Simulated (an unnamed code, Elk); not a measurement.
ZnNi: levels along high-symmetry lines

```
Zn Ni
1.0
     2.88913    0.00000    0.00000
     0.00000    2.88913    0.00000
     0.00000    0.00000    2.88913
Zn Ni
1 1
Direct
  0.50000 0.50000 0.50000
  0.00000 0.00000 0.00000
```

Atom numbers follow the list: Zn1, Ni2.

The cell is the one relaxed in the Materials Project (mp-1486), not relaxed further here; entries there can be hypothetical.

Spin polarisation is left out, and whether a magnetic state lies lower isn't shown here.

Theory: DFT, PBE, all-electron APW+lo, Dirac cores, scalar-relativistic bands in Elk 11.2.3 with local patches.

Numerical set-up: a Γ-centred 11×11×11 k mesh, Fermi–Dirac smearing of 0.0272 eV, R·Kmax = 8 on the mean sphere radius, lmax = 10, no spin polarisation; the unnamed code's LAPW agrees with Elk's plain run of this crystal in finding no gap (where the two part, Elk's levels and gaps are left out).

Points in fractions of the reciprocal vectors of this cell: Γ (0, 0, 0), X (0, 0.5, 0), M (0.5, 0.5, 0), R (0.5, 0.5, 0.5). The path joins them by straight lines in the order Γ–X–M–Γ–R–X–R–M; legs that retrace an earlier one aren't tabulated. Energies are in eV from the Fermi level.

Task: Metal or insulator at this level of theory?

Result: No gap opens: metallic or semimetallic.

Task: Tabulate bands 14 to 20, counted from the lowest band of the run, along the path.

Result: 
```tsv
k (1/Å)	point	band 14	band 15	band 16	band 17	band 18	band 19	band 20
0.00	Γ	-2.13	-0.89	-0.89	-0.89	7.20	7.20	7.20
0.22		-2.12	-0.98	-0.98	-0.90	5.73	7.52	7.52
0.43		-2.15	-1.19	-1.19	-0.92	3.28	8.40	8.40
0.65		-2.21	-1.42	-1.42	-0.94	1.20	9.74	9.74
0.87		-2.24	-1.60	-1.60	-0.96	0.12	11.43	11.43
1.09	X	-2.25	-1.66	-1.66	-0.98	-0.12	13.08	13.08
1.30		-2.18	-1.63	-1.61	-0.99	-0.12	10.71	11.68
1.52		-2.01	-1.55	-1.47	-1.03	-0.12	8.00	8.86
1.74		-1.79	-1.45	-1.30	-1.08	-0.16	5.70	6.38
1.96		-1.59	-1.39	-1.18	-1.12	-0.32	4.07	4.51
2.17	M	-1.37	-1.37	-1.13	-1.13	-0.58	3.44	3.76
2.43		-1.61	-1.52	-1.19	-1.12	-0.03	3.63	5.25
2.69		-1.86	-1.65	-1.30	-1.08	1.12	3.85	8.56
2.94		-2.00	-1.66	-1.33	-1.02	2.62	4.33	10.50
3.20		-2.08	-1.35	-1.20	-0.96	4.37	5.20	8.81
3.46		-2.12	-1.02	-1.00	-0.91	6.19	6.43	7.63
3.71	Γ	-2.13	-0.89	-0.89	-0.89	7.20	7.20	7.20
3.98		-2.13	-1.04	-0.95	-0.95	6.57	6.57	6.84
4.25		-2.09	-1.35	-1.13	-1.13	5.45	5.45	6.21
4.52		-2.03	-1.45	-1.35	-1.35	4.53	4.53	5.72
4.79		-2.21	-1.30	-1.30	-1.05	4.03	4.03	5.40
5.06		-2.64	-0.98	-0.98	0.16	4.01	4.01	5.17
5.33		-3.02	-0.67	-0.67	2.47	4.52	4.52	4.97
5.60	R	-3.18	-0.55	-0.55	4.75	5.36	5.36	5.36
5.85		-3.02	-0.71	-0.61	3.13	3.19	5.23	5.73
6.11		-2.65	-1.08	-0.83	1.25	1.31	6.12	6.68
6.36		-2.24	-1.51	-1.09	-0.01	0.28	7.52	7.68
6.62		-1.91	-1.89	-1.08	-0.92	-0.03	9.16	9.33
6.88		-2.15	-1.72	-1.47	-1.00	-0.11	11.12	11.48
7.13	X	-2.25	-1.66	-1.66	-0.98	-0.12	13.08	13.08
8.67	R	-3.18	-0.55	-0.55	4.75	5.36	5.36	5.36
8.94		-3.06	-0.78	-0.56	3.39	3.39	4.13	4.77
9.22		-2.73	-1.29	-0.57	1.50	1.50	3.67	4.14
9.49		-2.14	-1.73	-0.58	-0.04	-0.04	3.49	3.85
9.76	M	-1.37	-1.37	-1.13	-1.13	-0.58	3.44	3.76
```

Wall times with 2 atoms in the input: unnamed code, 21 s on one thread of AMD EPYC 7R43 (Zen 3). The times give a sense of scale. Some hosts were shared, and the unnamed code was a development build.
